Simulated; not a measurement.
**Ti3AlC2: melt and quench**

The task, for Ti3AlC2: make an amorphous cell by melting and quenching in short dynamics.

The COD entry's cell or inner coordinates are ideal or old and differ from later refinements, so a difference from it is no clean test against experiment.

Program: an electronic-structure code. Level of theory: DFT PBEsol, scalar-relativistic, plane waves, PAW. These are calculated values, not measurements.

4 further runs of the same task are left out: 4 set aside as unsound or not needed.

### 1 Starting point

The cell holds 24 atoms (C8Al4Ti12): a = 7.039 Å, b = 6.751 Å, c = 6.799 Å, α = 90.32°, β = 88.12°, γ = 86.03°.

It is the last frame of an earlier stage of the same melt, run at 3020 K.

As a file:

```
Ti Al C
1.0
     7.03359    0.23888    0.11384
     0.23888    6.74693   -0.02095
     0.11384   -0.02095    6.79767
Ti Al C
12 4 8
Direct
  0.54391 0.86827 0.14217
  0.68177 0.66688 0.56346
  0.27976 0.70728 0.85044
  0.34225 0.96465 0.47897
  0.60616 0.47099 0.83593
  0.22467 0.52714 0.17784
  0.66271 0.43664 0.23743
  0.88847 0.98367 0.76038
  0.24332 0.06639 0.92624
  0.92948 0.76327 0.11018
  0.36020 0.38478 0.58732
  0.00184 0.81450 0.44495
  0.98777 0.29445 0.40005
  0.97478 0.43814 0.75146
  0.66883 0.15492 0.00489
  0.67292 0.16898 0.58371
  0.84056 0.39751 0.01983
  0.27902 0.40920 0.88751
  0.44784 0.66497 0.36459
  0.20550 0.88056 0.14956
  0.42617 0.18629 0.25949
  0.15095 0.13444 0.61399
  0.53360 0.84365 0.79311
  0.31196 0.64521 0.50723
```

### 2 Dynamics at 1680 K

One k point, a Fermi-Dirac width of 0.145 eV and a fixed cell.

input.yaml reads:

```yaml
crystal:
  lattice:
    - [7.033591, 0.238876, 0.113842]
    - [0.238876, 6.746926, -0.020947]
    - [0.113842, -0.020947, 6.797666]
  atoms:
    - { symbol: Ti, position: [0.5439118693, 0.8682711798, 0.1421672711] }
    - { symbol: Ti, position: [0.6817658785, 0.666876931, 0.5634625666] }
    - { symbol: Ti, position: [0.2797553354, 0.7072849161, 0.8504373061] }
    - { symbol: Ti, position: [0.3422457896, 0.9646469799, 0.4789659795] }
    - { symbol: Ti, position: [0.6061570085, 0.4709933076, 0.8359267898] }
    - { symbol: Ti, position: [0.2246651947, 0.5271375246, 0.1778417966] }
    - { symbol: Ti, position: [0.6627127613, 0.4366382717, 0.2374250829] }
    - { symbol: Ti, position: [0.8884653021, 0.9836676335, 0.7603776231] }
    - { symbol: Ti, position: [0.2433239665, 0.0663890069, 0.9262388022] }
    - { symbol: Ti, position: [0.9294791396, 0.7632676481, 0.1101777515] }
    - { symbol: Ti, position: [0.3601979279, 0.384780068, 0.5873242906] }
    - { symbol: Ti, position: [0.0018397405, 0.8144993199, 0.4449484601] }
    - { symbol: Al, position: [0.9877729679, 0.2944528942, 0.4000533968] }
    - { symbol: Al, position: [0.9747827403, 0.4381389488, 0.7514610421] }
    - { symbol: Al, position: [0.6688348401, 0.1549236367, 0.0048915804] }
    - { symbol: Al, position: [0.6729212041, 0.1689808582, 0.5837139299] }
    - { symbol: C, position: [0.8405598859, 0.3975111077, 0.019832889] }
    - { symbol: C, position: [0.279017307, 0.4091963373, 0.8875109318] }
    - { symbol: C, position: [0.447835837, 0.6649718071, 0.3645862747] }
    - { symbol: C, position: [0.2055012614, 0.8805579387, 0.149563981] }
    - { symbol: C, position: [0.4261739488, 0.1862940479, 0.2594903781] }
    - { symbol: C, position: [0.150952338, 0.1344438514, 0.6139896177] }
    - { symbol: C, position: [0.5335996207, 0.8436523542, 0.7931060374] }
    - { symbol: C, position: [0.3119641808, 0.6452081561, 0.5072331993] }
  symmetry: { detect: false }
basis:
  ecutwfc: 420
  xc_grid: 1
kpoints:
  mp_grid: { grid: [1, 1, 1], shift: [0.25, 0.25, 0.25] }
hamiltonian:
  xc: pbesol
scf:
  occupations: { method: fermi_dirac, width: 0.1448 }
  lower_state_search: "off"
  convergence: { dr2_threshold: 1.0e-05 }
output:
  forces: true
  stress: true
md:
  timestep: 2.0
  n_steps: 250
  ensemble: nvt_langevin
  friction: 0.03
  temperature: 1680.0
  initial_velocities: maxwell_boltzmann
  seed: 21997
```

Started as:

```
dft run input.yaml --threads 2 --pin off --max-ram 5120MiB --backend cpu --events-out ev --progress --plain --runs-dir out
```

What it wrote, cut to the lines that bear on the results:

```text
Warning: scf.convergence.dr2_threshold = 1e-5 eV is looser than this run's default, which is 1e-7 eV or tighter. The error in the forces grows as the threshold's square root, so leave the key out unless less accurate forces are enough
Warning: output.stress: scf.convergence.dr2_threshold = 1e-5 eV is looser than the 2.4e-9 eV advised for a printed stress (1e-10 eV for each atom of the cell: 24). What an SCF threshold leaves in a stress goes as its square root, and in the free energy as the threshold itself, and one [...]
Warning: RAYON_NUM_THREADS=2 ignored (pool sized by the plan → 2); use --threads N
band count auto-derived: 120 (N_el = 188.0; filled up to band 94; 118 by the electrons, moments and atoms)
[...]
Pseudopotentials: kind: paw
Pseudopotential: Ti, paw, valence charge 12, recommended cutoff 420 eV (normal), Ti.paw
Pseudopotential: Al, paw, valence charge 3, recommended cutoff 420 eV (normal), Al.paw
Pseudopotential: C, paw, valence charge 4, recommended cutoff 420 eV (normal), C.paw
Functional definition: PBEsol
[...]
Crystal: 24 atoms, lattice volume = 322.104 Å³
Basis set: ecut = 420 eV, 6311 PW (Γ)
Bands: 120, of which v1, the nominal top of the filled ones, is band 94 counted from 1 (93 counted from 0)
Symmetry: 1 space group operations
k-points: 1
[...]
SCF iter   1: F=—  HF=-33753.020893 eV  |F-HF|=—  |Δ(HF+E_count)|=         —  Δρ=1.22e-2  dr2=6.05e-1  ethr=1.77e-3  ⟨swp⟩=5.0  Hψ=491  notcnv=0
[...]
md step     0: t =     0.00 fs  T =  1610.0 K  F+E_penalty+E_count = -33752.91843589 eV  E_kin = 4.994606 eV  P_inst = -0.1440 GPa  (7 SCF iters)
[...]
md step     9: t =    18.00 fs  T =  1684.4 K  F+E_penalty+E_count = -33754.26339997 eV  E_kin = 5.225392 eV  P_inst = -2.8145 GPa  (4 SCF iters)
[...]
md step    18: t =    36.00 fs  T =  1980.4 K  F+E_penalty+E_count = -33755.76564996 eV  E_kin = 6.143722 eV  P_inst = -1.9359 GPa  (4 SCF iters)
[...]
md step    27: t =    54.00 fs  T =  1667.6 K  F+E_penalty+E_count = -33755.39552368 eV  E_kin = 5.173176 eV  P_inst = 2.2394 GPa  (5 SCF iters)
[...]
md step    34: t =    68.00 fs  T =  1354.1 K  F+E_penalty+E_count = -33755.24455585 eV  E_kin = 4.200809 eV  P_inst = 2.1581 GPa  (4 SCF iters)
md step    35: t =    70.00 fs  T =  1369.2 K  F+E_penalty+E_count = -33755.29780228 eV  E_kin = 4.247648 eV  P_inst = 2.2181 GPa  (4 SCF iters)
```

### 3 More of the same log: Langevin dynamics at 1680 K from the last frame before

The log, continued, cut to the lines that bear on the results:

```text
md step    36: t =    72.00 fs  T =  1302.9 K  F+E_penalty+E_count = -33755.41139195 eV  E_kin = 4.041941 eV  P_inst = 1.9528 GPa  (4 SCF iters)
[...]
md step    67: t =   134.00 fs  T =  2293.2 K  F+E_penalty+E_count = -33757.52098653 eV  E_kin = 7.114011 eV  P_inst = -1.9511 GPa  (5 SCF iters)
[...]
md step    98: t =   196.00 fs  T =  2003.8 K  F+E_penalty+E_count = -33756.45859856 eV  E_kin = 6.216143 eV  P_inst = -1.0310 GPa  (4 SCF iters)
[...]
md step   129: t =   258.00 fs  T =  1747.7 K  F+E_penalty+E_count = -33757.78716968 eV  E_kin = 5.421632 eV  P_inst = -1.5670 GPa  (4 SCF iters)
[...]
md step   158: t =   316.00 fs  T =  1439.1 K  F+E_penalty+E_count = -33759.33123513 eV  E_kin = 4.464316 eV  P_inst = -2.6681 GPa  (4 SCF iters)
md step   159: t =   318.00 fs  T =  1716.8 K  F+E_penalty+E_count = -33759.50876571 eV  E_kin = 5.326004 eV  P_inst = -2.6654 GPa  (4 SCF iters)
```

### 4 More of the same log: Langevin dynamics at 1680 K from the last frame before

Output, continued, cut to the lines that bear on the results:

```text
md step   160: t =   320.00 fs  T =  1873.1 K  F+E_penalty+E_count = -33759.75545106 eV  E_kin = 5.810758 eV  P_inst = -2.7747 GPa  (6 SCF iters)
[...]
md step   182: t =   364.00 fs  T =  1712.2 K  F+E_penalty+E_count = -33757.05786882 eV  E_kin = 5.311657 eV  P_inst = 2.6923 GPa  (4 SCF iters)
[...]
md step   204: t =   408.00 fs  T =  1885.9 K  F+E_penalty+E_count = -33758.18272969 eV  E_kin = 5.850556 eV  P_inst = -0.7564 GPa  (4 SCF iters)
[...]
md step   226: t =   452.00 fs  T =  1805.2 K  F+E_penalty+E_count = -33758.63808357 eV  E_kin = 5.600261 eV  P_inst = 0.2664 GPa  (5 SCF iters)
[...]
md step   248: t =   496.00 fs  T =  1506.7 K  F+E_penalty+E_count = -33760.23480218 eV  E_kin = 4.674225 eV  P_inst = -2.0838 GPa  (4 SCF iters)
md step   249: t =   498.00 fs  T =  1326.0 K  F+E_penalty+E_count = -33760.22994114 eV  E_kin = 4.113654 eV  P_inst = -2.2859 GPa  (4 SCF iters)
[...]
SCF converged after 6 iterations
Free energy (F): -33760.208533 eV
[...]
E sigma→0 (E₀):  -33759.604231 eV
Entropy (-TS):   -1.208605 eV (-50.359 meV/atom)
Fermi energy:    11.742030 eV
[...]
--- Forces (eV/Å), atoms counted from 1 ---
  atom   1  Ti     0.97620973    -0.06192200    -1.96109939
  atom   2  Ti    -1.96055058     1.06142361    -0.53290983
  atom   3  Ti     1.06793768    -0.78074015     0.57452012
  atom   4  Ti     1.33165341    -0.55580203    -0.30774379
  atom   5  Ti     1.12638989     0.72033098     0.01618490
  atom   6  Ti    -0.76487005    -1.22554559     0.60404623
  atom   7  Ti     0.13778640    -0.60918634    -0.52362207
  atom   8  Ti    -0.38208116     0.52475271     0.34670842
[...]
--- Stress (GPa, compression-positive) ---
       -1.085496      -0.975231      -1.808114
       -0.975230      -3.893686      -0.616171
       -1.808113      -0.616169      -6.016352
  P = ⅓ Tr σ = -3.6652 GPa (-36.652 kbar)
--- MD trajectory: 250 steps, t = 0.0 → 500.0 fs ---
  final state: T = 1513.3 K   F+E_penalty+E_count = -33760.20853295 eV   E_kin = 4.694610 eV
```

Run time: 3.5 min. Hardware: 2 threads of AMD EPYC 9R45 (Zen 5), shared host; peak memory 0.6 GiB.

### 5 Frames and traces

One step in 18; energies are changes from step 0; msd is the mean square displacement from the start, the centre of mass held:

| time (fs) | T (K) | potential energy change (meV/atom) | pressure (GPa) | msd Al (Å²) | msd Ti (Å²) | msd C (Å²) |
| --- | --- | --- | --- | --- | --- | --- |
| 0.0 | 1610 | 0.0 | -0.1 | 0.000 | 0.000 | 0.000 |
| 36.0 | 1980 | -118.6 | -1.9 | 0.097 | 0.092 | 0.207 |
| 72.0 | 1303 | -103.9 | 2.0 | 0.226 | 0.235 | 0.282 |
| 108.0 | 1449 | -159.5 | -1.2 | 0.472 | 0.261 | 0.362 |
| 144.0 | 2012 | -166.6 | -0.7 | 0.665 | 0.399 | 0.271 |
| 180.0 | 1461 | -88.3 | 0.1 | 1.081 | 0.489 | 0.498 |
| 216.0 | 1829 | -167.4 | 0.6 | 1.269 | 0.523 | 0.444 |
| 252.0 | 1654 | -207.5 | -1.2 | 1.449 | 0.646 | 0.656 |
| 288.0 | 2487 | -284.4 | -3.1 | 1.071 | 0.731 | 0.598 |
| 324.0 | 2138 | -306.0 | -3.2 | 1.074 | 0.778 | 0.686 |
| 360.0 | 2184 | -208.8 | 2.2 | 1.075 | 0.805 | 0.587 |
| 396.0 | 2240 | -236.2 | 0.3 | 1.136 | 0.983 | 0.523 |
| 432.0 | 1723 | -247.3 | -1.9 | 1.153 | 1.045 | 0.683 |
| 468.0 | 1317 | -245.6 | 0.5 | 1.383 | 0.861 | 0.652 |
| 500.0 | 1513 | -303.8 | -2.1 | 1.321 | 0.881 | 0.485 |

time (fs), T (K) and a bar:
```
      0.0       1610 #########
     22.0       2014 #####################
     44.0       2312 ##############################
     66.0       1420 ###
     86.0       1724 ############
    108.0       1449 ####
    130.0       2048 ######################
    152.0       1595 #########
    174.0       1644 ##########
    196.0       2004 #####################
    218.0       1919 ##################
    240.0       1977 ####################
    260.0       1642 ##########
    282.0       2162 ##########################
    304.0       1311 
    326.0       2085 #######################
    348.0       2194 ##########################
    370.0       2057 ######################
    392.0       1911 ##################
    414.0       1413 ###
    434.0       1854 ################
    456.0       1626 #########
    478.0       1613 #########
    500.0       1513 ######
```

Pair distribution over the second half of the run:

| r (Å) | g Ti–Ti | g Ti–C | g C–C |
| --- | --- | --- | --- |
| 0.68 | 0.00 | 0.00 | 0.00 |
| 0.84 | 0.00 | 0.00 | 0.00 |
| 1.00 | 0.00 | 0.00 | 0.00 |
| 1.16 | 0.00 | 0.00 | 0.00 |
| 1.32 | 0.00 | 0.00 | 0.74 |
| 1.48 | 0.00 | 0.00 | 1.58 |
| 1.64 | 0.00 | 0.04 | 0.31 |
| 1.80 | 0.00 | 0.42 | 0.05 |
| 1.96 | 0.00 | 2.19 | 0.00 |
| 2.12 | 0.00 | 4.28 | 0.00 |
| 2.28 | 0.06 | 3.77 | 0.00 |
| 2.44 | 0.66 | 2.10 | 0.08 |
| 2.60 | 1.11 | 1.20 | 0.22 |
| 2.76 | 2.04 | 0.63 | 1.01 |
| 2.92 | 2.80 | 0.40 | 1.61 |
| 3.08 | 2.22 | 0.31 | 1.81 |
| 3.24 | 1.72 | 0.40 | 1.87 |

First peaks of g(r) (not always the tallest), and, where a minimum follows, the mean number of second-named atoms round a first-named one up to the next minimum:

| pair | peak (Å) | height | minimum (Å) | neighbours |
| --- | --- | --- | --- | --- |
| Ti–Ti | 2.92 | 2.8 | - | - |
| Ti–C | 2.20 | 4.3 | 3.00 | 3.9 |
| C–C | 1.40 | 1.6 | 1.88 | 0.2 |

### 6 Frames from the trajectory

Positions (Å) and forces (eV/Å):

```xyz
24
Lattice="7.034 0.239 0.114 0.239 6.747 -0.021 0.114 -0.021 6.798" Properties=species:S:1:pos:R:3:forces:R:3 pbc="T T T" time_fs=124.0 T=1964 dE=-4.3486
Ti    3.570    6.110    0.979    0.643   -1.460    1.338
Ti    5.427    5.238    4.027   -0.337    0.190    0.599
Ti    2.361    5.031    5.384    0.187    0.596   -0.525
Ti    3.279    6.700    3.598    0.386    0.281   -0.752
Ti    4.676    3.550    5.887   -0.188   -0.166    0.221
Ti    2.157    3.823    1.115   -0.690   -1.313   -1.569
Ti    5.172    3.389    2.172   -1.044    0.028   -0.683
Ti    7.232    6.773    5.489   -0.554    0.285    1.365
Ti    2.515    1.233    6.564    0.046   -0.018   -0.788
Ti    6.353    5.123    0.605   -1.660   -0.161   -0.735
Ti    2.531    2.667    3.704    1.547   -1.050   -0.361
Ti    0.851    5.924    2.646   -1.625   -0.769    0.360
Al    7.311    1.607    1.823   -0.380    2.661   -1.357
Al    7.526    2.822    5.358   -1.669    0.404    1.319
Al    4.999    1.326    0.310   -0.024   -0.719    0.553
Al    5.207    1.568    3.987    0.294   -1.102   -0.056
C     6.196    2.972    0.480    0.446    0.184   -0.448
C     2.418    3.073    5.824    0.895    0.466    0.300
C     3.520    4.516    2.611    3.303    0.138    0.465
C     1.138    5.506    0.312    2.309    1.129    0.587
C     3.616    1.287    2.102   -0.018    0.003   -0.030
C     1.523    0.776    4.656   -0.565    0.522   -0.503
C     4.692    6.085    5.935   -0.439   -1.132   -0.732
C     2.253    4.675    3.085   -0.862    1.002    1.430
24
Lattice="7.034 0.239 0.114 0.239 6.747 -0.021 0.114 -0.021 6.798" Properties=species:S:1:pos:R:3:forces:R:3 pbc="T T T" time_fs=250.0 T=1856 dE=-5.0217
Ti    3.478    5.638    1.355   -0.947   -0.304    0.745
Ti    6.033    5.013    4.310   -2.553   -1.720   -0.235
Ti    2.892    5.024    5.555   -1.828   -1.303   -1.007
Ti    3.964    6.859    3.815    0.429   -0.454    0.089
Ti    4.691    2.897    5.605    0.415   -0.282   -1.134
Ti    1.726    3.415    1.038   -1.184    0.691   -1.137
Ti    4.782    2.927    2.280   -1.044    0.285   -0.476
Ti    7.400    6.421    5.880   -0.978    2.393   -3.002
Ti    2.412    0.921    6.191    1.244    0.681    1.059
Ti    6.006    4.969    0.471    0.334   -0.170    0.918
Ti    2.303    2.262    3.704   -0.336    0.225    0.328
Ti    0.947    5.828    2.936    2.355   -0.890   -2.004
Al    7.144    1.399    0.958    0.937   -1.841    2.499
Al    7.349    2.833    5.712    0.181    1.165   -0.270
Al    4.755    0.849    0.456    0.270   -0.416   -0.872
Al    6.117    1.236    3.574    1.111   -0.042    1.081
C     6.503    3.160    1.073   -0.353    1.671   -0.428
C     2.813    3.019    6.038   -2.215   -1.263   -0.247
C     3.710    4.214    3.711    0.264    0.459   -1.056
C     1.349    5.661    0.404    2.502   -0.869    2.051
C     3.543    0.938    1.952   -0.610    0.688    0.589
C     1.590    0.269    4.289    0.518   -0.611    1.523
C     4.644    5.920    6.037    0.244    0.159    0.011
C     2.770    3.929    2.596    1.239    1.744    0.976
24
Lattice="7.034 0.239 0.114 0.239 6.747 -0.021 0.114 -0.021 6.798" Properties=species:S:1:pos:R:3:forces:R:3 pbc="T T T" time_fs=376.0 T=2139 dE=-4.5498
Ti    3.784    5.486    1.368    1.586    0.803   -1.206
Ti    5.708    5.048    4.059    2.235    0.198    1.600
Ti    2.747    4.727    5.266    0.767    1.446    0.210
Ti    3.904    6.948    4.160    6.443   -0.423   -1.736
Ti    4.842    2.642    5.602    1.570    0.311    0.157
Ti    2.114    3.514    0.741    0.424    0.072    0.448
Ti    4.413    2.639    2.254    0.444   -0.268   -1.687
Ti    7.624    6.964    5.631   -2.655   -0.135    1.237
Ti    2.828    0.785    6.417   -0.078   -0.007    0.428
Ti    6.420    4.687    0.348   -0.630    0.382    1.893
Ti    2.157    2.008    3.705   -2.818    2.938    0.224
Ti    1.866    5.995    2.760   -2.796   -1.505   -2.630
Al    7.809    1.605    1.268   -1.013   -0.751    0.969
Al    7.585    3.478    5.431   -0.009   -2.011   -0.897
Al    5.335    0.375    0.523   -0.177    2.511    1.513
Al    6.270    1.350    3.457    0.797   -0.454    0.762
C     6.161    2.381    0.412   -1.005    0.174   -0.777
C     2.819    2.709    5.499   -1.734    0.205    1.999
C     4.041    4.619    3.357   -2.179   -0.030   -0.967
C     1.631    5.755    0.553   -0.108   -0.318   -1.676
C     2.957    1.064    2.290    1.769   -2.204   -3.661
C     1.795    0.094    4.431    0.884   -0.122    3.478
C     4.986    5.824    5.986   -0.916   -0.720   -1.021
C     2.931    4.055    2.627   -0.801   -0.090    1.340
24
Lattice="7.034 0.239 0.114 0.239 6.747 -0.021 0.114 -0.021 6.798" Properties=species:S:1:pos:R:3:forces:R:3 pbc="T T T" time_fs=500.0 T=1513 dE=-7.2901
Ti    3.864    5.256    1.094    0.976   -0.062   -1.961
Ti    5.704    4.674    3.997   -1.961    1.061   -0.533
Ti    2.625    4.779    4.974    1.068   -0.781    0.575
Ti    4.161    6.810    3.721    1.332   -0.556   -0.308
Ti    4.544    2.648    5.756    1.126    0.720    0.016
Ti    2.016    3.547    0.618   -0.765   -1.226    0.604
Ti    4.321    2.795    2.175    0.138   -0.609   -0.524
Ti    7.461    6.677    5.559   -0.382    0.525    0.347
Ti    2.593    0.680    6.370    0.588   -0.825    0.422
Ti    6.373    4.415    0.402   -1.943    1.045    2.360
Ti    2.174    1.997    3.678   -1.523   -0.045   -0.491
Ti    1.954    6.079    2.272   -1.554   -0.613    1.110
Al    7.469    1.725    1.444    0.193    0.815   -1.454
Al    7.435    3.574    5.336    1.909   -3.050   -1.183
Al    5.263    0.436    0.975    1.054    0.089   -0.427
Al    6.365    1.805    3.560   -0.635   -0.337    1.613
C     6.008    2.159    0.183   -0.636    0.950   -0.149
C     2.354    2.528    5.582    0.277    2.334    0.468
C     3.573    4.675    3.128    1.501    0.413   -0.598
C     1.669    5.469    0.241   -0.246    0.507   -0.923
C     3.481    0.662    1.620   -1.649    0.050    1.706
C     2.031    0.067    4.500   -0.954   -0.899   -1.047
C     4.695    5.378    5.702    0.665   -0.567    0.539
C     2.366    3.907    2.764    1.420    1.060   -0.162
```

### 7 The stages side by side

Means over the second half of each stage, earlier sessions' stages included (the first, hottest stages at a lower cutoff are left out); the pressure holds its kinetic part:

| thermostat (K) | duration (fs) | mean T (K) | mean P (GPa) | mean potential energy over the last stage (meV/atom) | largest msd at the end (Å²) | wall time |
| --- | --- | --- | --- | --- | --- | --- |
| 4200 | 500 | 4075 | 15.5 | 360 | 2.25 | 3.8 min |
| 3020 | 500 | 3056 | 4.8 | 178 | 3.27 | 3.7 min |
| 1680 | 500 | 1846 | -0.6 | 0 | 1.35 | 3.5 min |

### 8 What came out

```
                                quantity                            value
                          1680 K: length                250 steps of 2 fs
1680 K: temperature, first and last step                  1610 and 1513 K
        1680 K: temperature, second half  mean 1846 K, from 972 to 2681 K
```

Against a set 1680 K the second half averages 1846 K with a spread of 379 K (in equilibrium 24 atoms would scatter by about 280 K, over a far longer run). The set temperature drops by 2520 K in 1000 fs, about 3×10^15 K/s: far faster than any laboratory quench, and in so small a cell the end may be disordered or ordered by chance. 500 fs on 24 atoms is far too short and small for converged averages.
